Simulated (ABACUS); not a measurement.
Runs of ABACUS 3.10.1 on BeS. The structure is cubic, space group F-43m (No. 216). Conventional cell: a = 4.850 Å, b = 4.850 Å, c = 4.850 Å, α = 90.00°, β = 90.00°, γ = 90.00°. S (site symmetry -43m) is surrounded by 4 Be at 2.10 Å. Around Be (site symmetry -43m) lie 4 S at 2.10 Å. 

```tsv
task	potentials or basis	cell	gap on the mesh (eV)	pressure (GPa)	V0 of scaled cells (Å³/atom)	B0 (GPa)
equation of state	PseudoDojo NC SR 0.4.1 PBE standard, DZP LCAO (the cutoffs set its grid)	as given	-	-	14.83	(b)
single point	PseudoDojo NC SR 0.4.1 PBE standard, DZP LCAO (the cutoffs set its grid)	as given	3.68	3.8	-	-
single point	PseudoDojo NC SR 0.4.1 PBE standard, DZP LCAO (the cutoffs set its grid)	atoms moved at random, drawn with an rms of 0.05 Å	3.42	4.1	-	-
single point	PseudoDojo NC SR 0.4.1 PBE standard, TZDP LCAO (the cutoffs set its grid)	as given	3.21	2.4	-	-
equation of state	PseudoDojo NC SR 0.4.1 PBE standard, TZDP LCAO (the cutoffs set its grid)	as given	-	-	(a)	93
```

Alike in all rows: level PBE; no spin polarisation; k mesh 9 × 9 × 9; cutoff (eV) 1361; smearing fermi-dirac 0.05 eV.

Estimate the missing entries.

(a) 14.62; (b) 90.

Caveats: the atomic orbitals were generated for these runs and aren't a published set; the basis of atomic orbitals isn't converged, which shifts pressures, moduli and gaps; an odd mesh through Γ misses points on the zone boundary, where band edges often lie (some runs).

Wall time of the runs with 2 atoms in the input: PBE single point (3 runs), 10 to 20 s each; PBE equation of state (2 runs), 60 s to 2.7 min each. They ran on 4 MPI ranks of Intel Xeon at 2.5 GHz (Skylake/Cascade Lake). Launch command: `OMP_NUM_THREADS=1 mpirun -np 4 abacus > log`. The times give a sense of scale, and aren't a controlled comparison. The hosts were shared, so the times are rough.
